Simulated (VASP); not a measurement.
# Al (Fm-3m) in VASP: notebook

The runs below take Al through single point, with LDA.

All numbers are computed with VASP 6.6.1; they aren't measurements. Logs are shortened: lines on timing, memory, paths and dates and some standing lists are left out, and cuts for length are marked.

### 1 The undisturbed crystal

It takes space group Fm-3m (No. 225, cubic). Conventional cell: a = 4.050 Å, b = 4.050 Å, c = 4.050 Å, α = 90.00°, β = 90.00°, γ = 90.00°. Al (site symmetry m-3m) has 12 Al at 2.86 Å as nearest neighbours.

### 2 Single point, LDA (grid = ENCUT=250 dk=0.35 cell=3x3x2 ISMEAR=1 SIGMA=0.1 LREAL=Auto EDIFF=1e-06)

Contents of INCAR:

```
PREC = Accurate ; ENCUT = 250
EDIFF = 1E-6 ; ISMEAR = 1
SIGMA = 0.1 ; LREAL = Auto
LASPH = T ; NELM = 120
ALGO = Fast ; ISIF = 2
LWAVE = F ; LCHARG = F
NBANDS = 44
```

Contents of KPOINTS:

```
regular mesh
0
Gamma
  3 3 4
```

Contents of POSCAR:

```
Al
1.0
    0.0000000000      6.0744150000      6.0744150000
    6.0744150000      0.0000000000      6.0744150000
    4.0496100000      4.0496100000      0.0000000000
Al
18
Direct
    0.0000000000      0.0000000000      0.0000000000
    0.0000000000      0.0000000000      0.5000000000
    0.0000000000      0.3333333333      0.0000000000
    0.0000000000      0.3333333333      0.5000000000
    0.0000000000      0.6666666667      0.0000000000
    0.0000000000      0.6666666667      0.5000000000
    0.3333333333      0.0000000000      0.0000000000
    0.3333333333      0.0000000000      0.5000000000
    0.3333333333      0.3333333333      0.0000000000
    0.3333333333      0.3333333333      0.5000000000
    0.3333333333      0.6666666667      0.0000000000
    0.3333333333      0.6666666667      0.5000000000
    0.6666666667      0.0000000000      0.0000000000
    0.6666666667      0.0000000000      0.5000000000
    0.6666666667      0.3333333333      0.0000000000
    0.6666666667      0.3333333333      0.5000000000
    0.6666666667      0.6666666667      0.0000000000
    0.6666666667      0.6666666667      0.5000000000
```

Potentials or basis: VASP PAW LDA potentials, release 64 (Al).

Started as:

```
> cat potpaw_LDA.64/Al/POTCAR > POTCAR
> mpirun -np 1 vasp_std > vasp.out
```

OUTCAR:

```text
PREC = Accurate
   ENCUT = 250
   EDIFF = 1E-6
   ISMEAR = 1
   LREAL = Auto
   LASPH = T
   NELM = 120
   ISIF = 2

 Found     14 irreducible k-points:

 Following reciprocal coordinates:
            Coordinates               Weight
  0.000000  0.000000  0.000000      1.000000
  0.333333  0.000000  0.000000      4.000000
  0.333333  0.333333  0.000000      2.000000
 -0.333333  0.333333  0.000000      2.000000
  0.000000  0.000000  0.250000      2.000000
  0.333333  0.000000  0.250000      4.000000
   k-points           NKPTS =     14   k-points in BZ     NKDIM =     14   number of bands    NBANDS=     44
   number of dos      NEDOS =    301   number of ions     NIONS =     18
   total plane-waves  NPLWV =  69120
   dimension x,y,z NGX =    48 NGY =   48 NGZ =   30
   dimension x,y,z NGXF=    96 NGYF=   96 NGZF=   60
   ions per type =              18
   NGX,Y,Z   is equivalent  to a cutoff of   9.29,  9.29,  8.71 a.u.
   NGXF,Y,Z  is equivalent  to a cutoff of  18.58, 18.58, 17.42 a.u.
 SYSTEM =  unknown system
   PREC   = accura    normal or accurate (medium, high low for compatibility)
   ISTART =      0    job   : 0-new  1-cont  2-samecut
   ICHARG =      2    charge: 1-file 2-atom 10-const
   ISPIN  =      1    spin polarized calculation?
   LNONCOLLINEAR =      F non collinear calculations
   LSORBIT =      F    spin-orbit coupling
   LASPH  =      T    aspherical Exc in radial PAW
   ENCUT  =  250.0 eV  18.37 Ry    4.29 a.u.  11.08 11.08  7.38*2*pi/ulx,y,z
   NELM   =    120;   NELMIN=  2; NELMDL= -5     # of ELM steps
   EDIFF  = 0.1E-05   stopping-criterion for ELM
   LREAL  =      T    real-space projection
   EDIFFG = 0.1E-04   stopping-criterion for IOM
   NSW    =      0    number of steps for IOM
[... 5 lines left out ...]
   TEBEG  =    0.0;   TEEND  =   0.0 temperature during run
   PSTRESS=    0.0 pullay stress
   NELECT =      54.0000    total number of electrons
   NUPDOWN=      -1.0000    fix difference up-down
   EMIN   =  10.00;   EMAX   =-10.00  energy-range for DOS
   EFERMI =   0.00;   METHOD = LEGACY
   ISMEAR =     1;   SIGMA  =   0.10  broadening in eV -4-tet -1-fermi 0-gaus
   EFERMI_NEDOS =   21; number of points for ismear=-14 and -15
   IALGO  =     68    algorithm
   IMIX   =      4    mixing-type and parameters
     AMIX     =   0.40;   BMIX     =  1.00
     AMIX_MAG =   1.60;   BMIX_MAG =  1.00
  volume/ion in A,a.u.               =      16.60       112.04
  Fermi-wavevector in a.u.,A,eV,Ry     =   0.925526  1.748991 11.654733  0.856599
  Thomas-Fermi vector in A             =   2.051390
   LORBIT       =      0    0 simple, 1 ext, 2 COOP (PROOUT), +10 PAW based schemes
   GGA     = CA    functional components
   LHFCALC =     F    Hartree Fock is set to
   AEXX    =    0.0000 exact exchange contribution
   IVDW    =     0    specifies the selected vdW correction
   LEPSILON=     F    determine dielectric tensor
   LRPA    =     F    only Hartree local field effects (RPA)
 non-spin polarized calculation
 RMM-DIIS sequential band-by-band and
 Methfessel and Paxton  Order N= 1 SIGMA  =   0.10
  energy-cutoff  :      250.00
  volume of cell :      298.85
 maximum number of plane-waves:      2709
 NGX is ok and might be reduce to    48
   NGX = 23   NGY = 23   NGZ = 15

 number of electron      53.9999997 magnetization

 Free energy of the ion-electron system (eV)
  ---------------------------------------------------
  ext. energy  EPLUGINS =         0.00000000
  ---------------------------------------------------
  free energy    TOTEN  =       -74.99510293 eV

  energy without entropy =      -74.99909569  energy(sigma->0) =      -74.99643385

 E-fermi :   7.6895     XC(G=0): -10.3209

 val. band max:        7.6686358800   @ k =  -0.3333   0.3333   0.2500
 cond. band min:       7.7126123025   @ k =  -0.3333   0.3333   0.2500
 fundamental gap:      0.0439764225
 Fermi energy:         7.6895188892

 k-point     1 :       0.0000    0.0000    0.0000
  band No.  band energies     occupation
      1      -3.3295      2.00000
      2      -0.3578      2.00000
      3      -0.3578      2.00000
      4      -0.3578      2.00000
      5      -0.3578      2.00000
      6       0.6167      2.00000
[... 31 lines left out ...]
     38       9.1898     -0.00000
     39       9.1898     -0.00000

 k-point     2 :       0.3333    0.0000    0.0000
  band No.  band energies     occupation
      1      -2.9959      2.00000
      2      -2.0007      2.00000
      3      -0.6848      2.00000
      4      -0.3581      2.00000
      5       0.6190      2.00000
      6       1.3461      2.00000
[... 31 lines left out ...]
     38      10.6079      0.00000
     39      10.9304      0.00000

 k-point     3 :       0.3333    0.3333    0.0000
  band No.  band energies     occupation
      1      -2.8849      2.00000
      2      -1.5607      2.00000
      3      -1.2315      2.00000
      4      -1.2315      2.00000
      5       1.1316      2.00000
      6       1.3739      2.00000
[... 31 lines left out ...]
     38      10.3947      0.00000
     39      10.9068      0.00000

 k-point     4 :      -0.3333    0.3333    0.0000
  band No.  band energies     occupation
      1      -2.4423      2.00000
      2      -2.1110      2.00000
      3      -2.1110      2.00000
      4       0.1857      2.00000
      5       1.4792      2.00000
      6       1.4792      2.00000
[... 31 lines left out ...]
     38      10.1861      0.00000
     39      11.3916      0.00000

 k-point     5 :       0.0000    0.0000    0.2500
  band No.  band energies     occupation
      1      -2.9075      2.00000
      2      -0.6797      2.00000
      3      -0.6797      2.00000
      4      -0.4346      2.00000
      5      -0.0670      2.00000
      6       0.4213      2.00000
[... 31 lines left out ...]
     38       9.9842      0.00000
     39       9.9842      0.00000

 k-point     6 :       0.3333    0.0000    0.2500
  band No.  band energies     occupation
      1      -2.8243      2.00000
      2      -1.2538      2.00000
      3      -1.0895      2.00000
      4      -0.3119      2.00000
      5       0.2578      2.00000
      6       0.9463      2.00000
[... 31 lines left out ...]
     38      10.4903      0.00000
     39      10.6442      0.00000

 [... further k-points ...]

 [bands above 39 left out]

------------------------ aborting loop because EDIFF is reached ----------------------------------------

  FORCE on cell =-STRESS in cart. coord.  units (eV):
  Direction    XX          YY          ZZ          XY          YZ          ZX
  --------------------------------------------------------------------------------------
  -------------------------------------------------------------------------------------
  Total       -5.9085850     -5.9085850     -8.2036387      1.1163310     -0.0750720     -0.0750720
  in kB      -31.6768477    -31.6768477    -43.9809890      5.9848248     -0.4024727     -0.4024727
  external PRESSURE =     -35.7782281 kB  Pullay stress =       0.0000000 kB

 VOLUME and BASIS-vectors are now :
 -----------------------------------------------------------------------------
  energy-cutoff  :      250.00
  volume of cell :      298.85
      direct lattice vectors                 reciprocal lattice vectors
     0.000000000  6.074415000  6.074415000    -0.082312453  0.082312453  0.082312453
     6.074415000  0.000000000  6.074415000     0.082312453 -0.082312453  0.082312453
     4.049610000  4.049610000  0.000000000     0.123468680  0.123468680 -0.123468680

 POSITION                                       TOTAL-FORCE (eV/Angst)
 -----------------------------------------------------------------------------------
      0.00000      0.00000      0.00000         0.000000     -0.000000     -0.000000
      2.02481      2.02481      0.00000         0.000000     -0.000000      0.000000
      2.02480      0.00000      2.02480         0.000000      0.000000     -0.000000
      4.04961      2.02481      2.02480         0.000000      0.000000     -0.000000
      4.04961      0.00000      4.04961        -0.000000      0.000000     -0.000000
      6.07442      2.02481      4.04961         0.000000     -0.000000     -0.000000
[... 10 lines left out ...]
      4.04961      4.04961      8.09922         0.000000     -0.000000     -0.000000
      6.07442      6.07442      8.09922         0.000000     -0.000000     -0.000000
 -----------------------------------------------------------------------------------
    total drift:                               -0.000000     -0.000000     -0.000000

  FREE ENERGIE OF THE ION-ELECTRON SYSTEM (eV)
  ---------------------------------------------------
  free  energy   TOTEN  =       -74.9951029286 eV

  energy  without entropy=      -74.9990956881  energy(sigma->0) =      -74.99643385
```

It took 62 s on 1 thread of AMD EPYC 9R45 (Zen 5), shared host; peak memory 0.17 GiB.

The run converged, but some of its settings lie outside the range that counts as converged, so its numbers aren't taken as properties of the crystal.

What came out:

```yaml
Free_energy: -74.9951 eV
Band_gap_on_the_k_mesh: none (metal or under the smearing width)
```

Caveat: the cutoff is under 1.25 times the usual one of these potentials, so pressure, stress and relaxed cells hold a basis-set (Pulay) error; the run breaks the cell's symmetry a little.

### 3 Single point, LDA (grid = ENCUT=350 dk=0.45 cell=3x3x2 ISMEAR=1 SIGMA=0.1 LREAL=Auto EDIFF=1e-06)

INCAR, as its differences from that of step 2:

```diff
@@ -1,2 +1,2 @@
-PREC = Accurate ; ENCUT = 250
+PREC = Accurate ; ENCUT = 350
 EDIFF = 1E-6 ; ISMEAR = 1
```

Contents of KPOINTS:

```
regular mesh
0
Gamma
  2 2 3
```

POSCAR is that of step 2.

Potentials or basis: VASP PAW LDA potentials, release 64 (Al).

Started as:

```
> cat potpaw_LDA.64/Al/POTCAR > POTCAR
> mpirun -np 1 vasp_std > vasp.out
```

Wall time 45 s (1 thread of AMD EPYC 9R45 (Zen 5), shared host); peak memory 0.2 GiB.

These settings aren't checked as converged: the numbers below hold their error.

Results:

* Free energy: -76.4790 eV
* Pressure: -3.2 GPa
* Band gap on the k mesh: none (metal or under the smearing width)

Caveat: the k mesh is coarse (spacing up to 0.45 Å⁻¹), so the values aren't converged.

### 4 For comparison

An earlier run on the cell as given: functional PBE; potentials or basis VASP PAW PBE potentials, release 64 (Al); cutoff 520 eV; k mesh 11 × 11 × 11; occupations fermi-dirac, width 0.05 eV; no spin polarisation.

* Pressure: -0.5 GPa
* Band gap on the k mesh: none (metal or under the smearing width)
